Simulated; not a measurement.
## ScIr: moving Sc off its site

ScIr, Pm-3m, a = 3.206 Å (as given, not relaxed at this level: 1.0 GPa). The structure is a COD entry; whether it is the stable form wasn't checked. The program: r2SCAN, PAW, 500 eV, Γ-centred 14×14×14 mesh on 2 atoms, Gaussian smearing 0.15 eV; no spin polarisation.

```
CELL_PARAMETERS angstrom
3.20600 0.00000 0.00000
0.00000 3.20600 0.00000
0.00000 0.00000 3.20600
ATOMIC_POSITIONS crystal
Sc 0.50000 0.50000 0.50000
Ir 0.00000 0.00000 0.00000
```

Atom 1 (Sc) moves by x along the unit vector (-0.577, -0.577, -0.577), with its periodic images; all else is held. y is the free energy of the cell over the start, F the force along the path summed over the moved atoms. Symmetry makes y even in x.

```
  x (Å) y (meV) F (eV/Å)
-0.1000        ?         ?
-0.0500     7.74      0.31
 0.0000     0.00      0.00
 0.0125     0.48     -0.08
 0.0250     1.93     -0.15
 0.0375     4.35     -0.23
 0.0625    12.12     -0.39
 0.0750    17.48     -0.47
 0.0875    23.83     -0.55
```

Question: Fit y = c2 x² + c4 x⁴ to the energies of the other rows, give the force constant, and predict energy and force of the missing row.

Answer: Least squares on the rows shown. y = 3090.5 x² + 2904.8 x⁴. The force constant is 2 c2 = 6.18 eV/Å² (for all images moving together, not for a lone atom). With two atoms in a cubic cell this is the optical mode at Γ (in a metal it hangs on mesh and smearing): ω = 521.5 √(2 c2/μ) = 215 cm⁻¹ for μ = 36.43 u. The force −dy/dx at the missing row is 0.63 eV/Å (computed 0.63). At x = -0.1000 the fit asked for gives 31.20 meV. The run gave 31.20 meV, the same to the digits shown.

Spin–orbit coupling is left out, which can shift energies with elements as heavy as these.

Run times: 9 of the runs behind this (r2SCAN single point; inputs of 2 atoms) took 8.6 to 41 s of wall time each (median 29 s), on one thread of Arm Neoverse V1. Launch command: `dft run input.yaml --threads 1 --pin off --max-ram 2560MiB --backend cpu --events-out ev --progress --plain --runs-dir out`. The hosts were shared with other jobs. The program was a development build.
